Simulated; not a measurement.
## BiClO: experiment and calculation

**The experiment to reproduce.**

From a printed reference work, data compilation, for a bulk crystal of BiClO: lattice constant a 3.883 Å; lattice constant c 7.347 Å.

The results are compared with them further down.

The calculation used DFT PBE, scalar-relativistic, plane waves, PAW.

Plane waves to 420 eV, a k mesh through Γ of 6×6×4 on the computed 6-atom cell and Gaussian smearing (0.02 eV); no spin polarisation.

Relaxed structure, symmetry kept:

Space group P4/nmm:1 (No. 129). a = 3.911 Å, b = 3.911 Å, c = 8.110 Å, α = 90.00°, β = 90.00°, γ = 90.00°
| atom | site | symmetry | x | y | z |
| --- | --- | --- | --- | --- | --- |
| Bi | 2c | 4mm | 0.0000 | 0.5000 | 0.1575 |
| Cl | 2c | 4mm | 0.0000 | 0.5000 | 0.6709 |
| O | 2a | -4m2 | 0.0000 | 0.0000 | 0.0000 |

```json
{
  "Space group": "P4/nmm (No. 129)",
  "Volume per atom": "139.5 bohr³",
  "Formation energy from the elements' standard states (uncorrected)": "-1.262 eV/atom",
  "Kohn–Sham band gap": "2.62 eV",
  "Löwdin character of the top 1 eV of the valence band": "Cl 3p 62 %, O 2p 30 %",
  "Löwdin character of the lowest 1 eV of the conduction band": "Bi 6p 74 %, O 2s 9 %",
  "Bader charges (e)": "Bi (2 in the cell) 1.85, Cl (2 in the cell) -0.67, O (2 in the cell) -1.17"
}
```

Spin-orbit coupling is left out, which matters for the bands of heavy elements. The cell holds layers, and where no dispersion correction was added their binding is poorly described.

A measured lattice constant a of BiClO is 3.883 Å (a printed reference work, data compilation); the calculated 3.911 Å misses it by +0.7 %. A measured lattice constant c of BiClO is 7.347 Å (a printed reference work, data compilation); the calculated 8.110 Å misses it by +10.4 %. So large a difference can come from the functional (as between layers that it hardly binds), but also from another choice of axes, another phase or a misread value. The calculation is for 0 K without zero-point motion.

Cost: 4 timed runs behind this (inputs of 2 to 6 atoms) needed 5.9 s to 2.2 min of wall time each, on one thread of Arm Neoverse N1 (where recorded). Among them: PBE single point, 2.2 min. Launch command of the longest: `dft run input.yaml --threads 1 --pin off --max-ram 2560MiB --backend cpu --events-out ev --progress --plain --runs-dir out`. Some hosts were shared, and the program was a development build.
